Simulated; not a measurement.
MgPd: the change of energy less free atoms and pressure with volume per atom

Periodic Kohn-Sham DFT of a crystal at fixed atoms; pressure and stress are positive in compression; the energy is the free energy less that of spherical unpolarised free atoms; site moments are those in the method's own spheres, positive along +z. The results are calculated, by an electronic-structure code.

Cell of the first row (space group Pm-3m, No. 221):
```
cell vectors (Å)
   3.0960     0.0000     0.0000
   0.0000     3.0960     0.0000
   0.0000     0.0000     3.0960
atoms (fractions of the cell vectors)
Mg  0.00000  0.00000  0.00000
Pd  0.50000  0.50000  0.50000
```

Settings of every row: method all-electron LAPW; functional PBE; relativity scalar; k mesh 10x10x10; filling fermi-dirac; smearing width 0.05 eV; basis error target 1 meV/atom; nucleus gaussian.

Atom start moment: 0 on all atoms.

```
row  volume per atom (Å³)  energy less free atoms (eV/atom)  pressure (GPa)
  1                14.839                           -3.2936           9.929
  2                15.462                                 ?               ?
  3                15.777                           -3.3289           2.522
  4                16.093                           -3.3319           0.525
  5                16.724                            -3.327           -2.87
```

Question: what energy less free atoms and pressure should row 2 give?

Worked fit of energy less free atoms. Take u = (V_r/V)^(2/3) − 1 with V_r = 15.935 Å³ an atom, which is twice the finite (Eulerian) strain; such expansions in the strain, on which the Birch-Murnaghan equation of state is built, carry the rest volume and the bulk modulus. The shown rows have u = 0.04865, 0.00667, -0.00656, -0.0317. Least squares give energy less free atoms = −3.3309 + 0.2279 × u + 11.073 × u² eV/atom; a straight line predicts inner rows, each left out in turn, worse (root mean square 0.011 against 3.3e-05 eV/atom). All shown rows lie on it to the printed digit. Its lowest point lies at u = -0.0103, or V = 16.18 Å³ an atom, and the curvature there gives the bulk modulus at fixed shape and fractions, B = (4/9)(1 + u)² E″(u)/V = 95.4 GPa. The withheld row has u = 0.02029, so the fit gives −3.3309 + 0.2279 × (0.02029) + 11.073 × (0.02029)² = -3.3217 eV/atom.

The calculation gave -3.3218 eV/atom. The fit lies 0.0001 eV/atom (0.26 % of the column's range) above it, one unit of the last digit.

Worked fit of pressure. Take u = (V_r/V)^(2/3) − 1 with V_r = 15.935 Å³ an atom, which is twice the finite (Eulerian) strain; such expansions in the strain, on which the Birch-Murnaghan equation of state is built, carry the rest volume and the bulk modulus. The shown rows have u = 0.04865, 0.00667, -0.00656, -0.0317. Least squares give pressure = 1.4953 + 151.739 × u + 444.06 × u² GPa; a straight line predicts inner rows, each left out in turn, worse (root mean square 0.45 against 0.012 GPa). The rows lie off it by 0.001, -0.005, 0.006, -0.001 (root mean square 0.004 GPa). The pressure vanishes at u = -0.0102, or V = 16.18 Å³ an atom, and there the bulk modulus at fixed shape and fractions is B = −V dP/dV = (2/3)(1 + u) dP/du = 94.2 GPa. The withheld row has u = 0.02029, so the fit gives 1.4953 + 151.739 × (0.02029) + 444.06 × (0.02029)² = 4.757 GPa.

The calculation gave 4.748 GPa. The fit lies 0.009 GPa (0.07 % of the column's range) above it; its largest miss of a shown row is 0.006 GPa.

Cost: 5 timed runs behind this (inputs of 2 atoms) took 5.2 to 8.3 s of wall time each (median 6.5 s), on one thread (processor not recorded). The program was a development build.
